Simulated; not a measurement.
# NbRu (Pm-3m): further runs

One crystal, NbRu, is run at these levels: PBE, LDA, PBEsol; tasks: single point, relaxation of cell and atoms.

Program: an electronic-structure code. These are calculated values, not measurements. Logs are shortened: lines on timing, memory, paths and dates and some standing lists are left out, and cuts for length are marked.

## (1) The structure

The structure is cubic, space group Pm-3m (No. 221). Conventional cell: a = 3.184 Å, b = 3.184 Å, c = 3.184 Å, α = 90.00°, β = 90.00°, γ = 90.00°. Around Ru (site symmetry m-3m) lie 8 Nb at 2.76 Å. Nb (site symmetry m-3m) has 8 Ru at 2.76 Å as nearest neighbours.

## (2) Single point, PBE

File input.yaml:

```yaml
crystal:
  lattice:
    - [3.184, 0.0, 0.0]
    - [0.0, 3.184, 0.0]
    - [0.0, 0.0, 3.184]
  atoms:
    - { symbol: Ru, position: [0.5, 0.5, 0.5] }
    - { symbol: Nb, position: [0.0, 0.0, 0.0] }
hamiltonian:
  xc: pbe
  pseudopotentials: { kind: paw }
kpoints:
  mp_grid: { grid: [8, 8, 8] }
scf:
  occupations: { method: gaussian, width: 0.011 }
output:
  forces: true
  stress: true
  eigenvalues: true
  write_density: true
  write_potential: true
  elf: true
  volumetric_format: npy
```

Potentials or basis: built-in PAW.

On the command line:

```sh
dft run input.yaml --threads 2 --pin off --max-ram 5632MiB --backend cpu --events-out ev --progress --plain --runs-dir out
```

The log of the run:

```text
Warning: RAYON_NUM_THREADS=2 ignored (pool sized by the plan → 2); use --threads N
Engine: dft, aarch64-unknown-linux-gnu
Pseudopotentials: kind: paw
Pseudopotential: Ru, paw, valence charge 16, recommended cutoff 420 eV (normal), Ru.paw
Pseudopotential: Nb, paw, valence charge 13, recommended cutoff 420 eV (normal), Nb.paw
Functional definition: PBE
  parameter kappa = 0.804
  parameter beta = 0.06672455060314922
  exchange = pbe_x(kappa = kappa, mu = beta*pi^2/3)
  correlation = pbe_c(beta = beta)
Crystal: 2 atoms, lattice volume = 32.279 Å³
Basis set: ecut = 420 eV, 619 PW (Γ), exchange–correlation on 48×48×48 points (8 copies of the dense FFT grid, shifted against one another)
Bands: 19, of which v1, the nominal top of the filled ones, is band 15 counted from 1 (14 counted from 0)
Symmetry: 48 space group operations
Space group: Pm-3m (ITA 221), of the structure as read, at distance tolerance 3.2e-5 Å
k-points: 35 of 512
Non-local potential: Ru, projectors of the file, l = 0: 3, l = 1: 2, l = 2: 2, l = 3: 1
Non-local potential: Nb, projectors of the file, l = 0: 3, l = 1: 2, l = 2: 2, l = 3: 1
PAW form: soft (Blöchl's): semilocal exchange-correlation on the pseudo side does not see the compensation charge
PAW one-centre angular grid: Ru, 590 points (default); XC on 64 Gauss nodes
PAW one-centre angular grid: Nb, 590 points (default); XC on 64 Gauss nodes
Initial density: superposition of atomic densities (neutral atoms: chi_scale 0, normalization atom), corrected by the library's trained network
Initial wavefunctions: pseudopotential atomic-orbital guess
Functional: x = pbe(κ = 0.804, μ = 0.2195149727645171), c = pbe(β = 0.06672455060314922)
SCF iter   1: F=—  HF=-10431.280990 eV  |F-HF|=—  |Δ(HF+E_count)|=         —  Δρ=2.72e-3  dr2=1.09e-3  ethr=1.77e-3  ⟨swp⟩=5.7  Hψ=2845  notcnv=0
preconditioner: auto → none  [insulator: Δε(μ)=0.012 eV  Ē_g=4.930 eV  σ=0.011 eV  W_gap=0.54  n_scr=6 (ndim 8)  ℏωp=23.6 eV  f_vac=0.000  D(μ)=9.71/eV (n_scr^D=202)  ε∞_Penn≈23.8]
SCF iter   2: F=—  HF=-10431.282066 eV  |F-HF|=—  |Δ(HF+E_count)|=   1.08e-3  Δρ=1.42e-3  dr2=4.28e-4  ethr=3.76e-6  ⟨swp⟩=2.1  Hψ=1579  notcnv=0  defer=12
SCF iter   3: F=—  HF=-10431.282137 eV  |F-HF|=—  |Δ(HF+E_count)|=   7.13e-5  Δρ=2.55e-4  dr2=1.33e-5  ethr=1.48e-6  ⟨swp⟩=1.2  Hψ=656  notcnv=0  defer=12
SCF iter   4: F=—  HF=-10431.282135 eV  |F-HF|=—  |Δ(HF+E_count)|=   2.50e-6  Δρ=1.02e-4  dr2=4.51e-6  ethr=4.58e-8  ⟨swp⟩=2.0  Hψ=1160  notcnv=0  defer=12
SCF iter   5: F=—  HF=-10431.282134 eV  |F-HF|=—  |Δ(HF+E_count)|=   2.33e-7  Δρ=3.73e-5  dr2=6.48e-7  ethr=1.56e-8  ⟨swp⟩=1.0  Hψ=647  notcnv=0  defer=12
SCF iter   6: F=-10431.282134 eV  HF=-10431.282134 eV  |F-HF|=4.67e-10  |Δ(HF+E_count)|=   4.71e-8  Δρ=7.88e-6  dr2=3.55e-9  ethr=3.45e-10  ⟨swp⟩=7.1  Hψ=3866  notcnv=0
SCF 1 converged in 6 iterations: F = -10431.282134 eV  dr2 = 3.55e-9
SCF converged after 6 iterations
Free energy (F): -10431.282134 eV
Harris-Foulkes:  -10431.282134 eV  (|F-HF|=4.67e-10)
Internal energy: -10431.281539 eV  (E = F + TS)
E sigma→0 (E₀):  -10431.281837 eV
Entropy (-TS):   -0.000596 eV (-0.298 meV/atom)
Fermi energy:    20.512999 eV
--- Per-component energies (eV) ---
  E_band       = -152.875994
  E_kinetic    = 908.342924
  E_local      = -2099.044431  (includes V_loc(G=0)·N_el)
  E_nonlocal   = 461.948275
  E_hartree    = 678.645987
  E_xc         = -366.049479
  E_vxc        = -452.053801  (∫ρ·V_xc dr)
  E_paw        = -6534.026639  (= ΣΔE_a)
  E_vpaw       = -329.361163  (= ΣTr[D̂ρ^β])
  E_aug_tail   = -0.000179  (compensation charges beyond the density's cutoff)
  E_ewald      = -3481.097996
  E_smearing   = -0.000596  (= −TS)
  E_closure    = 0.000000  (closes the sum)
  Σ components = -10431.282134   (vs F -10431.282134, Δ=0.00e0)
--- Forces (eV/Å), atoms counted from 1 ---
  atom   1  Ru     0.00000000    -0.00000000     0.00000000
  atom   2  Nb    -0.00000000     0.00000000     0.00000000
  max |Σ_I F_I| component: 1.39e-29 eV/Å
--- Stress (GPa, compression-positive) ---
       -2.190784      -0.000000       0.000000
        0.000000      -2.190784       0.000000
        0.000000       0.000000      -2.190784
  P = ⅓ Tr σ = -2.1908 GPa (-21.908 kbar)
--- Band table (eV; the first three rows and the last of 35) ---
  k-point 0: bands = ["-52.5867", "-35.0784", "-22.5571", "-22.5571", "-22.5571", "-10.9570", "-10.9570", "-10.9570", "12.9859", "14.8802", "14.8802", "18.2387", "18.2387", "18.2387", "21.3263", "21.3263", "23.8571", "23.8571", "23.8571"]
  k-point 1: bands = ["-52.5857", "-35.0749", "-22.5696", "-22.5550", "-22.5550", "-11.0151", "-10.9561", "-10.9561", "13.3125", "15.0443", "15.1389", "18.2173", "18.2173", "18.3478", "20.9689", "21.4569", "23.0750", "23.0750", "23.6427"]
  k-point 2: bands = ["-52.5832", "-35.0664", "-22.5996", "-22.5500", "-22.5500", "-11.1532", "-10.9539", "-10.9539", "14.2081", "15.5221", "15.7847", "18.1997", "18.1997", "18.6464", "20.0546", "21.7439", "21.7462", "21.7462", "23.0991"]
  k-point 34: bands = ["-52.5669", "-34.9913", "-22.6340", "-22.6340", "-22.6340", "-11.2673", "-11.2673", "-11.2673", "17.0866", "17.0866", "17.0866", "17.6641", "17.6641", "17.6641", "20.3201", "20.3201", "23.8303", "23.8303", "27.5192"]
```

rho_z.tsv:

```text
# z_ang	rho[e/angstrom^3]
# format = dft-planar-average/11
# lattice	3.184000000	0.000000000	0.000000000
# lattice	0.000000000	3.184000000	0.000000000
# lattice	0.000000000	0.000000000	3.184000000
# sites	2
# site	44	1.592000000	1.592000000	1.592000000
# site	41	0.000000000	0.000000000	0.000000000
0.000000	1.017613e0
0.132667	9.981094e-1
0.265333	9.311387e-1
0.398000	8.116725e-1
0.530667	6.671482e-1
0.663333	5.508837e-1
[... 16 lines left out ...]
2.918667	9.311387e-1
3.051333	9.981094e-1
```

v_z.tsv:

```text
# z_ang	v_es[eV]	v_tot[eV]
# format = dft-planar-average/11
# xc	pbe
# density_cutoff_ev	1680
# datasets	Ru=:simpson_from_first_knot:soft	Nb=:simpson_from_first_knot:soft
# lattice	3.184000000	0.000000000	0.000000000
# lattice	0.000000000	3.184000000	0.000000000
# lattice	0.000000000	0.000000000	3.184000000
# sites	2
# site	44	1.592000000	1.592000000	1.592000000
# site	41	0.000000000	0.000000000	0.000000000
0.000000	3.553519e0	-9.924446e0
0.132667	4.035402e0	-9.383254e0
0.265333	5.388252e0	-7.843039e0
0.398000	7.358493e0	-5.544464e0
0.530667	9.564429e0	-2.944086e0
0.663333	1.146794e1	-7.429066e-1
[... 16 lines left out ...]
2.918667	5.388252e0	-7.843039e0
3.051333	4.035402e0	-9.383254e0
```

Run time: 1.1 s. Hardware: 2 threads of Arm Neoverse V1, shared host; peak memory 0.3 GiB.

What came out:

| Property | Result |
| --- | --- |
| Free energy | -10431.2821 eV |
| Pressure | -2.2 GPa |
| Band gap on the k mesh | none (metal or under the smearing width) |

## (3) Relaxation of cell and atoms, PBE

input.yaml, as its differences from that of step 2:

```diff
@@ -14,3 +14,3 @@
 scf:
-  occupations: { method: gaussian, width: 0.011 }
+  occupations: { method: fermi_dirac, width: 0.05 }
 output:
@@ -23 +23,5 @@
   volumetric_format: npy
+relax:
+  f_tol: 0.01
+  max_steps: 40
+  cell: { stress_tol: 0.05 }
```

Potentials or basis: built-in PAW.

On the command line:

```sh
dft run input.yaml --threads 2 --pin off --max-ram 5632MiB --backend cpu --events-out ev --progress --plain --runs-dir out
```

Wall time 4.7 s (2 threads of Arm Neoverse V1, shared host); peak memory 0.31 GiB.

The run converged. Its results:

```yaml
Free_energy: -10431.3031 eV
Relaxed_volume: 15.99 Å³/atom
Relaxed_cell: a = 3.174 Å, b = 3.174 Å, c = 3.174 Å, α = 90.00°, β = 90.00°, γ = 90.00°
Space_group_after_relaxing_to_0.05_Å: Pm-3m (No. 221)
Energy_gained_by_relaxing: 0.9 meV/atom
Ionic_steps: 4
Pressure_after_relaxing: 0.0 GPa
Band_gap_on_the_k_mesh: none (metal or under the smearing width)
```

The path:
```csv
step,energy change (eV),largest force (eV/Å),volume (Å³)
1,0.0000,0.0000,32.28
2,-0.0020,0.0000,31.99
3,-0.0020,0.0000,31.99
4,-0.0019,0.0000,31.99
```

Final structure:
```cif
data_structure
_symmetry_space_group_name_H-M 'P 1'
_symmetry_Int_Tables_number 1
_cell_length_a 3.1743
_cell_length_b 3.1743
_cell_length_c 3.1743
_cell_angle_alpha 90.000
_cell_angle_beta 90.000
_cell_angle_gamma 90.000
_cell_volume 31.99
loop_
_atom_site_label
_atom_site_type_symbol
_atom_site_fract_x
_atom_site_fract_y
_atom_site_fract_z
_atom_site_occupancy
Ru1 Ru 0.50000 0.50000 0.50000 1
Nb1 Nb 0.00000 0.00000 0.00000 1
```

Levels at points of the mesh, in eV from the Fermi level:
```csv
k point,band 11,band 12,band 13,band 14,band 15,band 16,band 17,band 18
"(0.00, 0.00, 0.00)",-5.71,-2.30,-2.30,-2.30,0.82,0.82,3.38,3.38
"(0.00, 0.00, -0.50)",-3.75,-2.35,-2.21,-2.21,-1.30,-0.26,-0.26,1.01
"(0.00, -0.50, -0.50)",-3.95,-3.95,-0.26,0.09,1.06,1.06,1.32,3.21
"(-0.50, -0.50, -0.50)",-3.45,-2.89,-2.89,-2.89,-0.18,-0.18,3.35,3.35
```

Caveat: the plane-wave basis is chosen anew once the cell has moved, so the energies of steps on either side of that aren't comparable.

## (4) Relaxation of cell and atoms, LDA

input.yaml, as its differences from that of step 3:

```diff
@@ -9,3 +9,3 @@
 hamiltonian:
-  xc: pbe
+  xc: lda
   pseudopotentials: { kind: paw }
@@ -19,6 +19,2 @@
   eigenvalues: true
-  write_density: true
-  write_potential: true
-  elf: true
-  volumetric_format: npy
 relax:
```

On the command line:

```sh
dft run input.yaml --threads 2 --pin off --max-ram 5632MiB --backend cpu --events-out ev --progress --plain --runs-dir out
```

Run time: 1.3 s. Hardware: 2 threads of AMD EPYC 9R45 (Zen 5), shared host; peak memory 0.38 GiB.

Results (log left out):

| Property | Result |
| --- | --- |
| Free energy | -10201.1632 eV |
| Relaxed volume | 15.19 Å³/atom |
| Relaxed cell | a = 3.120 Å, b = 3.120 Å, c = 3.120 Å, α = 90.00°, β = 90.00°, γ = 90.00° |
| Space group after relaxing (to 0.05 Å) | Pm-3m (No. 221) |
| Energy gained by relaxing | 44.5 meV/atom |
| Ionic steps | 4 |
| Pressure after relaxing | 0.0 GPa |
| Band gap on the k mesh | none (metal or under the smearing width) |

The path:
```tsv
step	energy change (eV)	largest force (eV/Å)	volume (Å³)
1	0.0000	0.0000	32.28
2	-0.0873	0.0000	30.64
3	-0.0893	0.0000	30.37
4	-0.0890	0.0000	30.37
```

Final structure:
```xyz
2
Lattice="3.1201 0.0000 0.0000 0.0000 3.1201 0.0000 0.0000 0.0000 3.1201" Properties=species:S:1:pos:R:3 pbc="T T T"
Ru    1.5601    1.5601    1.5601
Nb    0.0000    0.0000    0.0000
```

Levels at points of the mesh, in eV from the Fermi level:
| k point | band 11 | band 12 | band 13 | band 14 | band 15 | band 16 | band 17 | band 18 |
| --- | --- | --- | --- | --- | --- | --- | --- | --- |
| (0.00, 0.00, 0.00) | -6.14 | -2.45 | -2.45 | -2.45 | 0.86 | 0.86 | 3.67 | 3.67 |
| (0.00, 0.00, -0.50) | -4.08 | -2.58 | -2.33 | -2.33 | -1.37 | -0.31 | -0.31 | 1.13 |
| (0.00, -0.50, -0.50) | -4.24 | -4.24 | -0.27 | 0.10 | 1.23 | 1.23 | 1.42 | 3.44 |
| (-0.50, -0.50, -0.50) | -3.59 | -3.06 | -3.06 | -3.06 | -0.18 | -0.18 | 3.60 | 3.60 |

Caveat: the plane-wave basis is chosen anew once the cell has moved, so the energies of steps on either side of that aren't comparable; the PAW data sets come from PBE, with cores solved anew for the run's functional, which leaves a small shift of forces and pressure. Zero-point motion and thermal expansion aren't in these numbers.

## (5) Relaxation of cell and atoms, PBEsol

input.yaml, as its differences from that of step 4:

```diff
@@ -9,3 +9,3 @@
 hamiltonian:
-  xc: lda
+  xc: pbesol
   pseudopotentials: { kind: paw }
```

On the command line:

```sh
dft run input.yaml --threads 2 --pin off --max-ram 5632MiB --backend cpu --events-out ev --progress --plain --runs-dir out
```

Run time: 1.4 s. Hardware: 2 threads of AMD EPYC 9R45 (Zen 5), shared host; peak memory 0.38 GiB.

The run converged. Its results:

| Property | Result |
| --- | --- |
| Free energy | -10312.2482 eV |
| Relaxed volume | 15.48 Å³/atom |
| Relaxed cell | a = 3.140 Å, b = 3.140 Å, c = 3.140 Å, α = 90.00°, β = 90.00°, γ = 90.00° |
| Space group after relaxing (to 0.05 Å) | Pm-3m (No. 221) |
| Energy gained by relaxing | 20.5 meV/atom |
| Ionic steps | 4 |
| Pressure after relaxing | 0.0 GPa |
| Band gap on the k mesh | none (metal or under the smearing width) |

Step by step:
```
step  energy change (eV)  largest force (eV/Å)  volume (Å³)
   1              0.0000                0.0000        32.28
   2             -0.0404                0.0000        31.14
   3             -0.0413                0.0000        30.96
   4             -0.0410                0.0000        30.96
```

Final structure:
```
CELL_PARAMETERS angstrom
3.14010 0.00000 0.00000
0.00000 3.14010 0.00000
0.00000 0.00000 3.14010
ATOMIC_POSITIONS crystal
Ru 0.50000 0.50000 0.50000
Nb 0.00000 0.00000 0.00000
```

Levels at points of the mesh, in eV from the Fermi level:
```csv
k point,band 11,band 12,band 13,band 14,band 15,band 16,band 17,band 18
"(0.00, 0.00, 0.00)",-5.99,-2.39,-2.39,-2.39,0.85,0.85,3.58,3.58
"(0.00, 0.00, -0.50)",-3.97,-2.50,-2.29,-2.29,-1.35,-0.29,-0.29,1.08
"(0.00, -0.50, -0.50)",-4.13,-4.13,-0.26,0.10,1.12,1.12,1.39,3.37
"(-0.50, -0.50, -0.50)",-3.56,-3.01,-3.01,-3.01,-0.18,-0.18,3.53,3.53
```

Caveat: the plane-wave basis is chosen anew once the cell has moved, so the energies of steps on either side of that aren't comparable; the PAW data sets come from PBE, with cores solved anew for the run's functional, which leaves a small shift of forces and pressure.

## (6) Overview

| task | level | cell | smearing | gap on the mesh (eV) | pressure (GPa) | relaxed volume (Å³/atom) |
| --- | --- | --- | --- | --- | --- | --- |
| single point | PBE | as given | gaussian 0.011 eV | none | -2.2 | - |
| relaxation of cell and atoms | PBE | relaxed | fermi-dirac 0.05 eV | none | 0.0 | 15.99 |
| relaxation of cell and atoms | LDA | relaxed | fermi-dirac 0.05 eV | none | 0.0 | 15.19 |
| relaxation of cell and atoms | PBEsol | relaxed | fermi-dirac 0.05 eV | none | 0.0 | 15.48 |

Alike in all rows: potentials or basis built-in PAW; no spin polarisation; k mesh 8 × 8 × 8; cutoff (eV) 420.

Caveats: the plane-wave basis is chosen anew once the cell has moved, so the energies of steps on either side of that aren't comparable (some runs); the PAW data sets come from PBE, with cores solved anew for the run's functional, which leaves a small shift of forces and pressure (some runs).

Total energies depend on the potentials used, so only differences within one code and one set of settings carry meaning.
